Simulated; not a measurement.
The cell is COD entry 7221371, as deposited and not checked against the literature; nothing was relaxed.

NaCuTe: DFT, PBE, all-electron LAPW, scalar-relativistic.

```yaml
crystal:
  lattice:
    - [4.38, 0.0, 0.0]
    - [0.0, 4.38, 0.0]
    - [0.0, 0.0, 7.11]
  atoms:
    - { symbol: Na, position: [0.5, 0.0, 0.166] }
    - { symbol: Na, position: [0.0, 0.5, 0.834] }
    - { symbol: Cu, position: [0.0, 0.0, 0.5] }
    - { symbol: Cu, position: [0.5, 0.5, 0.5] }
    - { symbol: Te, position: [0.5, 0.0, 0.723] }
    - { symbol: Te, position: [0.0, 0.5, 0.277] }
kpoints:
  mp_grid: { grid: [7, 7, 5] }
  band_path:
    path:
      - [0.0, 0.0, 0.0]
      - [0.0, 0.5, 0.0]
      - [0.5, 0.5, 0.0]
      - [0.0, 0.0, 0.0]
      - [0.0, 0.0, 0.5]
      - [0.0, 0.5, 0.5]
      - [0.5, 0.5, 0.5]
      - [0.0, 0.0, 0.5]
      - [0.0, 0.5, 0.0]
    npoints: 8
scf:
  occupations: { method: fermi_dirac, width: 0.03 }
hamiltonian:
  xc: pbe
  pseudopotentials: { kind: all_electron, lapw: { basis_error: 0.001 } }
output:
  forces: true
  stress: true
  eigenvalues: true
  fatbands: true
  populations: true
  dos: { projected: true, de: 0.2, e_range: [-14, 8] }
```

Output:

```
Na: projections on atomic orbitals take those of the free atom 1s2 2s2 2p6 3s1, of charge +0.00 (hamiltonian.pseudopotentials.projection_atoms)
Cu: projections on atomic orbitals take those of the free atom 1s2 2s2 2p6 3s2 3p6 3d10 4s1, of charge +0.00 (hamiltonian.pseudopotentials.projection_atoms)
Te: projections on atomic orbitals take those of the free atom 1s2 2s2 2p6 3s2 3p6 3d10 4s2 4p6 4d10 5s2 5p4, of charge +0.00 (hamiltonian.pseudopotentials.projection_atoms)
LAPW: plane waves up to 8.341 Å⁻¹, error target 1.0e-3 eV per atom; small_component_spin mean_spin; Na in spheres of 1.367 Å, 9 of its electrons in bands, Dirac shells []; Cu in spheres of 1.337 Å, 19 of its electrons in bands, Dirac shells []; Te in spheres of 1.367 Å, 24 of its electrons in bands, Dirac shells []
Engine: dft
Pseudopotentials: kind: all_electron
Pseudopotential: Na, LAPW, valence charge 9, Koelling and Harmon's equation, gaussian nucleus
Pseudopotential: Cu, LAPW, valence charge 19, Koelling and Harmon's equation, gaussian nucleus
Pseudopotential: Te, LAPW, valence charge 24, Koelling and Harmon's equation, gaussian nucleus
Functional definition: PBE
  parameter kappa = 0.804
  parameter beta = 0.06672455060314922
  exchange = pbe_x(kappa = kappa, mu = beta*pi^2/3)
  correlation = pbe_c(beta = beta)
Crystal: 6 atoms, lattice volume = 136.401 Å³
Basis set: ecut = 265.06723223452906 eV, 1319 PW (Γ), exchange–correlation at level 2
Bands: 63, of which v1, the nominal top of the filled ones, is band 52 counted from 1 (51 counted from 0)
Symmetry: 16 space group operations
Space group: P4/nmm (ITA 129), of the structure as read, at distance tolerance 5.1e-5 Å
k-points: 30 of 245
Non-local potential: Na, projectors of the file, none
Non-local potential: Cu, projectors of the file, none
Non-local potential: Te, projectors of the file, none
Initial density: superposition of atomic densities (chi_scale 0.1, normalization cell, long waves kept (reshape's long-wave potential 0.15 eV rms))
Initial wavefunctions: plane waves of lowest kinetic energy (no species holds an atomic orbital)
Functional: x = pbe(κ = 0.804, μ = 0.2195149727645171), c = pbe(β = 0.06672455060314922)
iter 1 solved again at ethr=1.28e-3 eV; its pass at ethr=1.00e-1 eV (dr2=1.33e0 eV) is discarded
SCF iter   1: F=—  HF=-468681.563110 eV  |F-HF|=—  |Δ(HF+E_count)|=         —  Δρ=2.37e-2  dr2=1.33e0  ethr=1.28e-3  ⟨swp⟩=2.0  Hψ=12663  notcnv=0
preconditioner: auto → Resta (q_TF=auto, 2.608 Å⁻¹)  ε∞=6.8  [insulator: Δε(μ)=0.562 eV  Ē_g=7.900 eV  σ=0.030 eV  W_gap=0.79  n_scr=36 (ndim 8)  ℏωp=19.1 eV  f_vac=0.088  D(μ)=0.24/eV (n_scr^D=0)  ε∞_Penn≈6.8]
SCF iter   2: F=—  HF=-468683.996850 eV  |F-HF|=—  |Δ(HF+E_count)|=    2.43e0  Δρ=1.71e-2  dr2=1.81e0  ethr=1.28e-3  ⟨swp⟩=3.1  Hψ=6445  notcnv=0
SCF iter   3: F=—  HF=-468680.862300 eV  |F-HF|=—  |Δ(HF+E_count)|=    3.13e0  Δρ=9.83e-3  dr2=7.03e-1  ethr=1.28e-3  ⟨swp⟩=2.7  Hψ=5684  notcnv=0
SCF iter   4: F=—  HF=-468680.387989 eV  |F-HF|=—  |Δ(HF+E_count)|=   4.74e-1  Δρ=6.86e-3  dr2=1.24e-1  ethr=6.76e-4  ⟨swp⟩=3.0  Hψ=5891  notcnv=0
SCF iter   5: F=—  HF=-468680.319705 eV  |F-HF|=—  |Δ(HF+E_count)|=         —  Δρ=2.74e-3  dr2=2.04e-2  ethr=1.19e-4  ⟨swp⟩=2.0  Hψ=5629  notcnv=0
the basis was enlarged: its passes take 881.7 KiB over the memory plan, 2 of 2 planned eigensolver slots
iter 6 solved again at ethr=8.35e-7 eV; its pass at ethr=1.96e-5 eV (dr2=8.68e-4 eV) is discarded
SCF iter   6: F=—  HF=-468680.304711 eV  |F-HF|=—  |Δ(HF+E_count)|=   1.50e-2  Δρ=5.58e-4  dr2=8.66e-4  ethr=8.35e-7  ⟨swp⟩=2.0  Hψ=9414  notcnv=0
SCF iter   7: F=—  HF=-468680.303726 eV  |F-HF|=—  |Δ(HF+E_count)|=   9.85e-4  Δρ=2.78e-4  dr2=1.54e-4  ethr=8.32e-7  ⟨swp⟩=2.8  Hψ=5348  notcnv=0
SCF iter   8: F=—  HF=-468680.303882 eV  |F-HF|=—  |Δ(HF+E_count)|=   1.55e-4  Δρ=6.75e-5  dr2=1.14e-5  ethr=1.48e-7  ⟨swp⟩=3.0  Hψ=5571  notcnv=0
SCF iter   9: F=—  HF=-468680.303885 eV  |F-HF|=—  |Δ(HF+E_count)|=   3.65e-6  Δρ=1.96e-5  dr2=1.17e-6  ethr=1.10e-8  ⟨swp⟩=3.0  Hψ=5582  notcnv=0
SCF iter  10: F=—  HF=-468680.303886 eV  |F-HF|=—  |Δ(HF+E_count)|=   3.88e-7  Δρ=1.03e-5  dr2=3.06e-7  ethr=1.12e-9  ⟨swp⟩=3.0  Hψ=5458  notcnv=0
SCF iter  11: F=-468680.303886 eV  HF=-468680.303886 eV  |F-HF|=6.42e-8  |Δ(HF+E_count)|=   8.17e-8  Δρ=3.93e-6  dr2=5.10e-8  ethr=2.94e-10  ⟨swp⟩=3.0  Hψ=5427  notcnv=0
SCF 1 converged in 11 iterations: F = -468680.303886 eV  dr2 = 5.10e-8
the search or the solves at the SCF's close seem to have found levels that the self-consistency loop had missed (the run counts 1). By its estimate they hold under 1e-12 electrons; where the run keeps them, the occupations were computed again with them
NSCF: frozen V_eff on 65 k-points
SCF converged after 11 iterations
Free energy (F): -468680.303886 eV
Harris-Foulkes:  -468680.303886 eV  (|F-HF|=6.42e-8)
Internal energy: -468680.303885 eV  (E = F + TS)
E sigma→0 (E₀):  -468680.303885 eV
Entropy (-TS):   -0.000000 eV (-0.000 meV/atom)
Fermi energy:    9.888814 eV
--- Per-component energies (eV) ---
  E_band       = -3605.326295
  E_kinetic    = 490975.124866
  E_xc         = -14049.913309
  E_electrostatic = -945605.515442  (all electrons and nuclei)
  E_smearing   = -0.000000  (= −TS)
  E_closure    = 0.000000  (closes the sum)
  E_atoms      = -468661.077224  (free atoms, spherical and without spin; not in F)
  Σ components = -468680.303886   (vs F -468680.303886, Δ=0.00e0)
  Basis errors (estimates in eV, not in F): energy 2.7e-4 per atom: plane waves 2.3e-4 (1.3e-4 summed), levels above the bands 6.1e-107, relativity 3.6e-8, radial functions 4.8e-5, core shells 1.0e-8; eigenvalues (radial functions only) 2.4e-6; not estimated: angular momenta, meshes, grids; target (lapw.basis_error) 1.0e-3; muffin-tin radii Na 1.367 Å, Cu 1.337 Å, Te 1.367 Å
--- Forces (eV/Å), atoms counted from 1 ---
  atom   1  Na     0.00000000     0.00000000     0.11199919
  atom   2  Na     0.00000000     0.00000000    -0.11199919
  atom   3  Cu     0.00000000     0.00000000     0.00000000
  atom   4  Cu     0.00000000     0.00000000     0.00000000
  atom   5  Te     0.00000000     0.00000000    -0.01634706
  atom   6  Te     0.00000000     0.00000000     0.01634706
  max |Σ_I F_I| component: 6.94e-18 eV/Å
--- Stress (GPa, compression-positive) ---
        0.460319       0.000000       0.000000
        0.000000       0.460319       0.000000
        0.000000       0.000000       0.731633
  P = ⅓ Tr σ = 0.5508 GPa (5.508 kbar)
--- Band table (eV; the first three rows and the last of 30) ---
  k-point 0: bands = ["-149.7951", "-149.7951", "-102.4816", "-102.4812", "-99.8385", "-99.8385", "-99.8311", "-99.8311", "-99.8311", "-99.8311", "-59.8883", "-59.8875", "-59.8845", "-59.8845", "-59.8798", "-59.8798", "-42.9513", "-42.9506", "-27.1715", "-27.1715", "-27.1707", "-27.1707", "-27.1698", "-27.1697", "-27.1641", "-27.1637", "-27.1632", "-27.1628", "-14.8788", "-14.8788", "-14.8746", "-14.8722", "-14.8722", "-14.8672", "-2.5087", "-1.6586", "4.3607", "5.8836", "6.0733", "6.0733", "6.4610", "6.4610", "6.7115", "7.2593", "7.3123", "7.5316", "7.7697", "7.7697", "7.8157", "9.1026", "9.5591", "9.5591", "10.1792", "10.9817", "11.4213", "13.1327", "13.6877", "13.6877", "15.5764", "15.5851", "17.0240", "17.0706", "17.3910"]
  k-point 1: bands = ["-149.7951", "-149.7951", "-102.4816", "-102.4812", "-99.8385", "-99.8385", "-99.8311", "-99.8311", "-99.8311", "-99.8311", "-59.8883", "-59.8875", "-59.8845", "-59.8845", "-59.8798", "-59.8798", "-42.9513", "-42.9506", "-27.1714", "-27.1714", "-27.1708", "-27.1708", "-27.1698", "-27.1697", "-27.1641", "-27.1637", "-27.1632", "-27.1628", "-14.8787", "-14.8787", "-14.8745", "-14.8722", "-14.8722", "-14.8674", "-2.4750", "-1.7068", "4.4968", "5.7647", "6.0584", "6.0584", "6.4852", "6.4852", "6.7116", "7.2625", "7.3411", "7.5316", "7.7855", "7.7855", "7.8157", "8.6324", "9.4733", "9.4733", "10.8484", "11.0250", "11.5202", "12.8676", "13.9666", "13.9666", "14.8600", "16.1239", "16.2047", "16.9890", "16.9890"]
  k-point 2: bands = ["-149.7951", "-149.7951", "-102.4816", "-102.4812", "-99.8385", "-99.8385", "-99.8311", "-99.8311", "-99.8311", "-99.8311", "-59.8883", "-59.8875", "-59.8845", "-59.8845", "-59.8798", "-59.8798", "-42.9513", "-42.9506", "-27.1714", "-27.1714", "-27.1708", "-27.1708", "-27.1699", "-27.1697", "-27.1641", "-27.1637", "-27.1632", "-27.1628", "-14.8787", "-14.8787", "-14.8742", "-14.8722", "-14.8722", "-14.8677", "-2.4103", "-1.7947", "4.8223", "5.4591", "6.0373", "6.0373", "6.5215", "6.5215", "6.7116", "7.2677", "7.4006", "7.5316", "7.8142", "7.8142", "7.8157", "8.1953", "9.3389", "9.3389", "11.1106", "11.5420", "11.9151", "12.5149", "14.0615", "14.6059", "14.6059", "15.2658", "16.1446", "16.1446", "17.3312"]
  k-point 29: bands = ["-149.7951", "-149.7951", "-102.4814", "-102.4814", "-99.8385", "-99.8385", "-99.8311", "-99.8311", "-99.8311", "-99.8311", "-59.8879", "-59.8879", "-59.8849", "-59.8846", "-59.8797", "-59.8795", "-42.9508", "-42.9508", "-27.1719", "-27.1719", "-27.1709", "-27.1709", "-27.1691", "-27.1691", "-27.1635", "-27.1634", "-27.1621", "-27.1621", "-14.8833", "-14.8832", "-14.8756", "-14.8746", "-14.8700", "-14.8693", "-1.5372", "-1.4980", "4.3699", "4.4198", "5.7598", "5.9093", "6.3268", "6.4058", "6.9754", "6.9924", "7.0009", "7.0412", "7.3356", "7.3896", "7.5319", "7.6290", "7.9730", "8.0751", "11.9122", "12.5266", "12.5284", "13.0280", "13.3780", "13.9354", "14.5892", "15.1306", "18.0227", "18.2068", "18.5695"]
--- Löwdin populations: 6 sites ---
  site symbol       q [e]
     0     Na     10.4131
     1     Na     10.4131
     2     Cu     28.5549
     3     Cu     28.5549
     4     Te     52.8167
     5     Te     52.8167
  spilling = 0.002340 (of n_electrons = 184.000000)
```

populations.tsv:

```
# site	symbol	l	j	q
# orbitals = lowdin
# n_electrons = 184.000000
# spilling = 0.002340
# projection_atom_Na: 1s2 2s2 2p6 3s1
# projection_atom_Cu: 1s2 2s2 2p6 3s2 3p6 3d10 4s1
# projection_atom_Te: 1s2 2s2 2p6 3s2 3p6 3d10 4s2 4p6 4d10 5s2 5p4
0	Na	0_1S	-	1.999951
0	Na	0_2S	-	1.994035
0	Na	0_3S	-	0.420262
0	Na	1_2P	-	5.998883
1	Na	0_1S	-	1.999951
1	Na	0_2S	-	1.994035
1	Na	0_3S	-	0.420262
1	Na	1_2P	-	5.998883
2	Cu	0_1S	-	1.999994
2	Cu	0_2S	-	1.999695
2	Cu	0_3S	-	1.991918
2	Cu	0_4S	-	0.684755
2	Cu	1_2P	-	5.999999
2	Cu	1_3P	-	5.999458
2	Cu	2_3D	-	9.879092
3	Cu	0_1S	-	1.999994
3	Cu	0_2S	-	1.999695
3	Cu	0_3S	-	1.991918
3	Cu	0_4S	-	0.684755
3	Cu	1_2P	-	5.999999
3	Cu	1_3P	-	5.999458
3	Cu	2_3D	-	9.879092
4	Te	0_1S	-	1.999999
4	Te	0_2S	-	1.999971
4	Te	0_3S	-	1.999578
4	Te	0_4S	-	1.994680
4	Te	0_5S	-	1.815403
4	Te	1_2P	-	6.000000
4	Te	1_3P	-	5.999982
4	Te	1_4P	-	5.998266
4	Te	1_5P	-	5.009980
4	Te	2_3D	-	10.000000
4	Te	2_4D	-	9.998858
5	Te	0_1S	-	1.999999
5	Te	0_2S	-	1.999971
5	Te	0_3S	-	1.999578
5	Te	0_4S	-	1.994680
5	Te	0_5S	-	1.815403
5	Te	1_2P	-	6.000000
5	Te	1_3P	-	5.999982
5	Te	1_4P	-	5.998266
5	Te	1_5P	-	5.009980
5	Te	2_3D	-	10.000000
5	Te	2_4D	-	9.998858
```

Timing: the run behind this (6 atoms in its input) took 1.9 min (wall time) on 2 threads (processor not recorded). The program was a development build.
